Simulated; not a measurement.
# CoPdO2 (R-3m): a series of runs, part 2 of 2

Earlier steps stand in the parts before.

### 3 Phonons, PBEsol, collinear spin, ferromagnetic start

Contents of input.yaml:

```yaml
crystal:
  lattice:
    - [1.4316899074, 0.8265865534, 5.9577715763]
    - [-1.4316899074, 0.8265865534, 5.9577715763]
    - [0.0, -1.6531731068, 5.9577715763]
  atoms:
    - { symbol: Pd, position: [0.0, 0.0, 0.0] }
    - { symbol: Co, position: [0.5, 0.5, 0.5], spin: 2.0 }
    - { symbol: O, position: [0.112476, 0.112476, 0.112476] }
    - { symbol: O, position: [0.887524, 0.887524, 0.887524] }
hamiltonian:
  xc: pbesol
  pseudopotentials: { kind: paw }
magnetization:
  spin_polarized: true
kpoints:
  mp_grid: { grid: [10, 10, 10] }
scf:
  occupations: { method: fermi_dirac, width: 0.05 }
phonons:
  method: dfpt
```

Potentials or basis: built-in PAW.

Command:

```bash
$ dft run input.yaml --threads 2 --pin off --max-ram 5632MiB --backend cpu --events-out ev --progress --plain --runs-dir out
```

Log:

```text
Warning: RAYON_NUM_THREADS=2 ignored (pool sized by the plan → 2); use --threads N
Engine: dft, aarch64-unknown-linux-gnu
Pseudopotentials: kind: paw
Pseudopotential: Pd, paw, valence charge 18, recommended cutoff 420 eV (normal), Pd.paw
Pseudopotential: Co, paw, valence charge 17, recommended cutoff 420 eV (normal), Co.paw
Pseudopotential: O, paw, valence charge 6, recommended cutoff 420 eV (normal), O.paw
Functional definition: PBEsol
  exchange = pbesol_x
  correlation = pbesol_c
Crystal: 4 atoms, lattice volume = 42.303 Å³
Basis set: ecut = 420 eV, 829 PW (Γ), exchange–correlation on 90×90×90 points (8 copies of the dense FFT grid, shifted against one another)
Bands: 30, of which v1, the nominal top of the filled ones, is band 24 counted from 1 (23 counted from 0)
Symmetry: 12 space group operations
Space group: R-3m (ITA 166), of the structure as read, at distance tolerance 3.5e-5 Å
Magnetic group: BNS 166.97 (UNI 1327), of the structure as read, at distance tolerance 3.5e-5 Å
k-points: 116 of 1000
Non-local potential: Pd, projectors of the file, l = 0: 2, l = 1: 2, l = 2: 2, l = 3: 1
Non-local potential: Co, projectors of the file, l = 0: 3, l = 1: 2, l = 2: 3, l = 3: 1
Non-local potential: O, projectors of the file, l = 0: 2, l = 1: 2, l = 2: 1
PAW form: soft (Blöchl's): semilocal exchange-correlation on the pseudo side does not see the compensation charge
PAW frozen core: Pd, regenerated for the run's functional, and the local potential with it (the file was generated under x = pbe(κ = 0.804, μ = 0.2195149727645171), c = pbe(β = 0.06672455060314922))
PAW frozen core: Co, regenerated for the run's functional, and the local potential with it (the file was generated under x = pbe(κ = 0.804, μ = 0.2195149727645171), c = pbe(β = 0.06672455060314922))
PAW frozen core: O, regenerated for the run's functional, and the local potential with it (the file was generated under x = pbe(κ = 0.804, μ = 0.2195149727645171), c = pbe(β = 0.06672455060314922))
PAW one-centre angular grid: Pd, 590 points (default); XC on 64 Gauss nodes
PAW one-centre angular grid: Co, 590 points (default); XC on 64 Gauss nodes
PAW one-centre angular grid: O, 110 points (default); XC on 64 Gauss nodes
Initial density: superposition of atomic densities (chi_scale 0.1, normalization cell, long waves kept (reshape's long-wave potential 0.33 eV rms))
[... 22 lines left out ...]
SCF converged after 7 iterations
Magnetization: 0.0000 μB (23.5000 up, 23.5000 down)
Absolute magnetization: 0.0000 μB (∫|ρ↑−ρ↓|)
Spin contamination: 0.0000 ħ² per cell (⟨S²⟩ above its minimum at these occupations)
Per-site moments (μB) at R_I (Å): [(0.0, 0.8292565658221992), (0.0, 0.7903550643110046), (0.0, 0.7903550643110046), (0.0, 0.7903550643110047)]
Free energy (F): -13119.770278 eV
Harris-Foulkes:  -13119.770278 eV  (|F-HF|=3.64e-12)
Internal energy: -13119.754836 eV  (E = F + TS)
E sigma→0 (E₀):  -13119.762557 eV
Entropy (-TS):   -0.015442 eV (-3.861 meV/atom)
Fermi energy:    14.108195 eV
--- Per-component energies (eV) ---
  E_band       = -519.195587
  E_kinetic    = 1308.921211
  E_local      = -6090.316820  (includes V_loc(G=0)·N_el)
  E_nonlocal   = 772.536165
  E_hartree    = 2484.472546
  E_xc         = -467.846404
  E_vxc        = -598.423151  (∫ρ·V_xc dr)
  E_paw        = -5468.457035  (= ΣΔE_a)
  E_vpaw       = -880.862931  (= ΣTr[D̂ρ^β])
  E_aug_tail   = 0.004938  (compensation charges beyond the density's cutoff)
  E_ewald      = -5659.630956
  E_core_change = 0.561519  (= ΣΔE_core)
  E_smearing   = -0.015442  (= −TS)
  E_closure    = 0.000000  (closes the sum)
  Σ components = -13119.770278   (vs F -13119.770278, Δ=0.00e0)
--- Band table (eV; the first three rows and the last of 564) ---
  k-point 0 ↑: bands = ["-80.9917", "-70.2308", "-44.4146", "-44.4146", "-44.3547", "-36.3396", "-35.6883", "-35.6883", "-6.6574", "-4.7792", "5.6542", "8.1075", "8.1075", "9.1173", "10.2420", "11.3380", "11.3380", "11.6191", "11.6191", "12.4902", "12.4902", "12.7239", "12.7239", "13.2116", "16.1437", "16.1437", "16.8952", "20.3120", "23.1520"]
  k-point 1 ↑: bands = ["-80.9911", "-70.2288", "-44.4210", "-44.4161", "-44.3537", "-36.3372", "-35.7076", "-35.6931", "-6.5444", "-4.7722", "5.7801", "7.8387", "8.1649", "9.2965", "10.4699", "10.7963", "11.0062", "11.5394", "11.8071", "12.3424", "12.4892", "12.8368", "12.9831", "13.2504", "15.8991", "16.0571", "17.0668", "20.8018", "23.4179"]
  k-point 2 ↑: bands = ["-80.9895", "-70.2237", "-44.4377", "-44.4201", "-44.3511", "-36.3311", "-35.7582", "-35.7057", "-6.2318", "-4.7591", "6.1138", "7.3781", "8.3171", "9.1691", "10.1984", "10.4507", "10.7434", "11.4968", "12.0253", "12.2782", "12.4782", "12.9574", "13.3765", "13.3776", "15.4616", "15.8657", "17.3777", "21.9335", "24.1159"]
  k-point 281 ↓: bands = ["-80.9916", "-70.2307", "-44.4146", "-44.4146", "-44.3546", "-36.3396", "-35.6883", "-35.6883", "-6.5005", "-5.0323", "6.8411", "8.2103", "8.2103", "8.4013", "9.1486", "10.7268", "10.7268", "11.6279", "11.6279", "12.6292", "12.6292", "13.3664", "13.3664", "13.6747", "15.8468", "15.8468", "18.1233", "19.1503", "23.1282"]
--- Phonons (Γ-DFPT): 6 representative perturbations + reference, on 282 of 1000 k-points (Σ response iterations 21) ---
  k mesh reduced under 2 symmetry operations, with k and −k counted as one. Each operation leaves every solved perturbation unchanged. A smaller set is not used because it would not reduce the number of displacements times k-points to solve
  ASR residual: 4.942e-4 → 0.000e0 eV/Å²; symmetrization residual: 5.112e-6 eV/Å²
  ASR residual per site (eV/Å²): 4.73e-4 4.94e-4 1.45e-4 1.45e-4
  Γ frequencies (cm⁻¹): 0.00 0.00 0.00 155.84 155.84 281.03 457.15 457.15 602.40 602.40 633.02 634.26
  non-analytic LO–TO correction: not included (Born effective charges unavailable; polar crystals: no LO–TO splitting at Γ)
```

second_order_force_constants.tsv:

```text
# format = dft-second-order-force-constants/2
# a1_ang = 1.4316899073710225e0 8.265865534167302e-1 5.9577715763e0
# a2_ang = -1.4316899073710225e0 8.265865534167302e-1 5.9577715763e0
[... 42 lines left out ...]
1	1	0	0	0	1	2.3043922200385722e1	-7.528984746755136e-23	-1.0186468089832007e-22	-7.528984746755138e-23	2.3043922200385722e1	1.7330805708585264e-15	-1.0186468089832008e-22	1.733080570858526e-15	2.3786686568318146e1
[... 8 lines left out ...]
3	2	0	0	0	2	1.710944412699265e0	2.36411355473433e-23	1.6730384194657333e-23	2.3641135280281013e-23	1.710944412699265e0	-2.0090122812698404e-17	1.7687867452539252e-23	-2.0090124708320676e-17	-2.253812869987186e0
3	3	0	0	0	3	1.4006649369955499e1	-2.85798602189079e-23	-2.3827272530839918e-23	-2.8579860218907904e-23	1.4006649369955499e1	1.307417946181766e-15	-2.3827272530839924e-23	1.3074179461817661e-15	2.1321875226054928e1
```

It took 11 min on 2 threads of Arm Neoverse V1, shared host; peak memory 2.1 GiB.

What came out:

```
Free energy                   : -13119.7703 eV
Band gap on the k mesh        : none (metal or under the smearing width)
Net moment                    : 0.00 μB per cell
Absolute moment               : 0.00 μB per cell
Highest phonon frequency at Γ : 634 cm⁻¹
```

Phonon frequencies in cm⁻¹ (negative: imaginary):
| q point | frequencies |
| --- | --- |
| (0.000, 0.000, 0.000) | 0 0 0 156 156 281 457 457 602 602 633 634 |

Caveat: the starting moments collapsed, and a magnetic state may lie lower; semilocal functionals often make such compounds metallic where correlation or magnetic order opens a gap, which also shifts bond lengths; the PAW data sets come from PBE, with cores solved anew for the run's functional, which leaves a small shift of forces and pressure.

### 4 Elastic constants, PBEsol, collinear spin, ferromagnetic start

Changes to input.yaml since step 3:

```diff
@@ -19,3 +19,7 @@
   occupations: { method: fermi_dirac, width: 0.05 }
-phonons:
-  method: dfpt
+output:
+  forces: true
+  stress: true
+elastic:
+  mode: relaxed_ion
+  stencil: two_point
```

Command:

```bash
$ dft run input.yaml --threads 2 --pin off --max-ram 5632MiB --backend cpu --events-out ev --progress --plain --runs-dir out
```

Wall time 4.1 min (2 threads of Arm Neoverse V1, shared host); peak memory 0.87 GiB.

The run converged. Its results:

```yaml
Free_energy: -13119.7735 eV
Pressure: -9.7 GPa
Band_gap_on_the_k_mesh: none (metal or under the smearing width)
Net_moment: 0.00 μB per cell
Absolute_moment: 0.00 μB per cell
Voigt_bulk_modulus: 188 GPa
```

Stress tensor (GPa, compression positive):
```
 -8.96   0.00   0.00
  0.00  -8.96   0.00
  0.00   0.00 -11.27
```

Levels at points of the mesh, in eV from the Fermi level:
Spin up:
| k point | band 22 | band 23 | band 24 | band 25 | band 26 | band 27 |
| --- | --- | --- | --- | --- | --- | --- |
| (0.00, 0.00, 0.00) | -1.39 | -1.39 | -0.87 | 2.07 | 2.07 | 2.72 |
| (0.00, 0.00, -0.50) | -0.68 | -0.34 | 0.73 | 1.27 | 1.65 | 3.36 |
| (0.00, -0.50, -0.50) | -0.75 | -0.34 | 0.12 | 1.95 | 1.99 | 3.38 |
| (-0.50, -0.50, -0.50) | -0.76 | -0.76 | -0.40 | 1.79 | 1.79 | 3.90 |
Spin down:
| k point | band 21 | band 22 | band 23 | band 24 | band 25 | band 26 | band 27 | band 28 |
| --- | --- | --- | --- | --- | --- | --- | --- | --- |
| (0.00, 0.00, 0.00) | -1.61 | -1.39 | -1.39 | -0.87 | 2.07 | 2.07 | 2.72 | 6.20 |
| (0.00, 0.00, -0.50) | -0.93 | -0.68 | -0.34 | 0.73 | 1.27 | 1.65 | 3.36 | 7.99 |
| (0.00, -0.50, -0.50) | -0.92 | -0.75 | -0.34 | 0.12 | 1.95 | 1.99 | 3.38 | 8.71 |
| (-0.50, -0.50, -0.50) | -1.50 | -0.76 | -0.76 | -0.40 | 1.79 | 1.79 | 3.90 | 5.05 |

Elastic tensor in Voigt notation (GPa, in the Cartesian axes of the cell as first typed):
```
273 112 117  -4   0   0
112 273 117   4   0   0
115 115 456   0   0   0
 -4   4   0  63   0   0
  0   0   0   0  63  -4
  0   0   0   0  -4  81
```

Caveat: the cell is more than 3 GPa from zero pressure, which shifts response properties; the starting moments collapsed, and a magnetic state may lie lower; elastic constants of metals need much finer meshes, so these are rough; the pressure holds a Pulay correction of +0.7 GPa for the finite cutoff; semilocal functionals often make such compounds metallic where correlation or magnetic order opens a gap, which also shifts bond lengths; the PAW data sets come from PBE, with cores solved anew for the run's functional, which leaves a small shift of forces and pressure.
